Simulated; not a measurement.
TaSe2:

```
CELL_PARAMETERS angstrom
3.50985 0.00000 0.00000
-1.75492 3.03962 0.00000
0.00000 0.00000 6.59960
ATOMIC_POSITIONS crystal
Ta 0.00000 0.00000 0.00000
Se 0.33333 0.66667 0.24661
Se 0.66667 0.33333 0.75339
```

The cell is a database's computed one.

- Program: an electronic-structure code
- Task: relaxation of cell and atoms
- Functional: PBE
- Dispersion: D4
- Potentials or basis: built-in PAW
- Cutoff: 420 eV (not typed: the program's choice for these potentials)
- k mesh: 9 × 9 × 4
- Occupations: fermi-dirac, width 0.05 eV
- Spin: no spin polarisation

At the start: volume 23.47 Å³/atom.

Question: Where does the relaxation end?

Answer: It ends after 6 steps and the volume is 21.43 Å³/atom (-8.7 %); space group P-3m1 (No. 164, to 0.05 Å).

The path:
```csv
step,energy change (eV),largest force (eV/Å),volume (Å³)
1,0.0000,0.3108,70.41
2,-0.0476,0.0670,66.79
3,-0.0584,0.0023,64.29
4,-0.0589,0.0324,64.27
5,-0.0590,0.0001,64.28
6,-0.0582,0.0002,64.28
```

Final structure:
```xyz
3
Lattice="3.4469 0.0000 0.0000 -1.7235 2.9851 0.0000 0.0000 0.0000 6.2475" Properties=species:S:1:pos:R:3 pbc="T T T"
Ta    0.0000    0.0000    0.0000
Se    0.0000    1.9901    1.6709
Se    1.7235    0.9950    4.5767
```

Caveat: the plane-wave basis is chosen anew once the cell has moved, so the energies of steps on either side of that aren't comparable.

The PBE+D4 cell relaxation behind this (3 atoms in its input) took 15 s on 2 threads of Intel Xeon Platinum 8175M (Skylake/Cascade Lake), with a peak memory of 0.47 GiB. The command was `dft run input.yaml --threads 2 --pin off --max-ram 5632MiB --backend cpu --events-out ev --progress --plain --runs-dir out`. The host was shared, so the time is rough. The program was a development build.
